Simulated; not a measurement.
# Settings compared: K₂PtCl₆

input.yaml:

```yaml
crystal:
  lattice:
    - [0.0, 4.84537147, 4.84537147]
    - [4.84537147, 0.0, 4.84537147]
    - [4.84537147, 4.84537147, 0.0]
  atoms:
    - { symbol: Pt, position: [0.0, 0.0, 0.0] }
    - { symbol: K, position: [0.25, 0.25, 0.25] }
    - { symbol: K, position: [0.75, 0.75, 0.75] }
    - { symbol: Cl, position: [0.7437, 0.2563, 0.2563] }
    - { symbol: Cl, position: [0.2563, 0.7437, 0.2563] }
    - { symbol: Cl, position: [0.2563, 0.7437, 0.7437] }
    - { symbol: Cl, position: [0.7437, 0.2563, 0.7437] }
    - { symbol: Cl, position: [0.2563, 0.2563, 0.7437] }
    - { symbol: Cl, position: [0.7437, 0.7437, 0.2563] }
  symmetry: { tolerance: 0.0003 }
kpoints:
  mp_grid: { grid: [3, 3, 3], shift: [0, 0, 0] }
magnetization:
  spin_polarized: false
scf:
  occupations: { method: fermi_dirac }
hamiltonian:
  pseudopotentials: { kind: paw }
  xc: revpbe
basis:
  ecutwfc: 420
output:
  forces: true
  stress: true
  eigenvalues: true
  write_density: true
  write_potential: true
  elf: true
  volumetric_format: npy
```

The command:

```bash
dft run input.yaml --threads 1 --pin off --max-ram 2560MiB --backend cpu --events-out ev --progress --plain --runs-dir out
```

Origin of the cell: a database entry, scaled a little.

The smearing width isn't typed, so it takes its default of 0.1 eV.

Output of this run (shortened):

```
SCF iter   1: F=—  HF=-22117.611772 eV  Δρ=2.79e-3  dr2=1.77e-2  defer=5
SCF iter   2: F=—  HF=-22117.612297 eV  Δρ=1.51e-3  dr2=5.09e-3  defer=5
SCF iter   3: F=—  HF=-22117.612531 eV  Δρ=8.75e-4  dr2=2.38e-3  defer=5
SCF iter   4: F=—  HF=-22117.612587 eV  Δρ=1.99e-4  dr2=1.28e-4  defer=5
SCF iter   5: F=—  HF=-22117.612699 eV  Δρ=6.07e-5  dr2=1.12e-5  defer=5
SCF iter   6: F=—  HF=-22117.612518 eV  Δρ=1.79e-5  dr2=1.05e-6  defer=5
SCF iter   7: F=-22117.612520 eV  HF=-22117.612520 eV  Δρ=3.90e-6  dr2=3.53e-8
SCF 1 converged in 7 iterations: F = -22117.612520 eV  dr2 = 3.53e-8
SCF converged after 7 iterations
Free energy (F): -22117.612520 eV
Harris-Foulkes:  -22117.612520 eV  (|F-HF|=7.66e-8)
Internal energy: -22117.608236 eV  (E = F + TS)
E sigma→0 (E₀):  -22117.610378 eV
Entropy (-TS):   -0.004284 eV (-0.476 meV/atom)
Fermi energy:    4.011581 eV
--- Per-component energies (eV) ---
  E_band       = -734.598716
  E_kinetic    = 2102.922487
  E_local      = -5795.980203  (includes V_loc(G=0)·N_el)
  E_nonlocal   = 390.993422
  E_hartree    = 2124.530978
  E_xc         = -1174.701959
  E_vxc        = -1360.999833  (∫ρ·V_xc dr)
  E_paw        = -15000.068108  (= ΣΔE_a)
  E_vpaw       = -320.599821  (= ΣTr[D̂ρ^β])
  E_aug_tail   = 0.000740  (compensation charges beyond the density's cutoff)
  E_ewald      = -4765.019487
  E_core_change = -0.286106  (= ΣΔE_core)
  E_smearing   = -0.004284  (= −TS)
  Σ components = -22117.612520   (vs F -22117.612520, Δ=0.00e0)
--- Forces (eV/Å), atoms counted from 1 ---
  atom   1  Pt    -0.000000     0.000000    -0.000000
  atom   2  K      0.000000    -0.000000    -0.000000
[… 2 lines left out …]
  atom   5  Cl     0.000000    -1.654121     0.000000
  atom   6  Cl     1.654121     0.000000    -0.000000
  atom   7  Cl    -0.000000     1.654121    -0.000000
  atom   8  Cl     0.000000     0.000000    -1.654121
  atom   9  Cl    -0.000000     0.000000     1.654121
  max |Σ_I F_I| component: 8.85e-16 eV/Å
--- Stress (GPa, compression-positive) ---
       -0.721283       0.000000      -0.000000
        0.000000      -0.721283      -0.000000
       -0.000000      -0.000000      -0.721283
  P = ⅓ Tr σ = -0.7213 GPa (-7.213 kbar)
```

The same input was run again with these changes:

1. `total_charge` default → 1; `scf.eigensolver.kind` default → davidson; `basis.precision` default → f64
2. `scf.occupations.method` fermi_dirac → tetrahedron_uncorrected; `hamiltonian.hubbard` default → { sites: [{ species: Pt, l: d, u_eff: 6.0 }], double_counting: fll }
3. `scf.convergence.dr2_threshold` default → 1.0e-05
4. `kpoints.mp_grid.grid` [3, 3, 3] → [4, 4, 4]

```tsv
run	end	SCF iterations	P (GPa)	max force component (eV/Å)	moment (μB)	ΔE(σ→0) (meV/atom)
base	converged	7	-0.72	1.654	–	0
1	converged	9	–	1.588	–	–
2	converged	10	-0.54	1.570	–	–
3	converged	6	-0.72	1.654	–	0.00
4	converged	7	-0.72	1.648	–	-0.27
```

Energies are compared only where functional, datasets, charge and starting cell are the same.

Caveats of the base run: forces of this functional can be a tenth off on datasets made under PBE; no spin-orbit coupling, though heavy elements are present.

Run 1: charged cell with a uniform background, whose pressure depends on convention; no moments, though an odd count or open d shells may carry them; the k mesh is coarse if the cell is a metal.
Run 3: the SCF threshold is loose for forces.

Time of the base run: 7.9 s on 1 thread of Arm Neoverse N1, with other jobs on the host, peak memory 0.49 GiB, from the program's own first density.
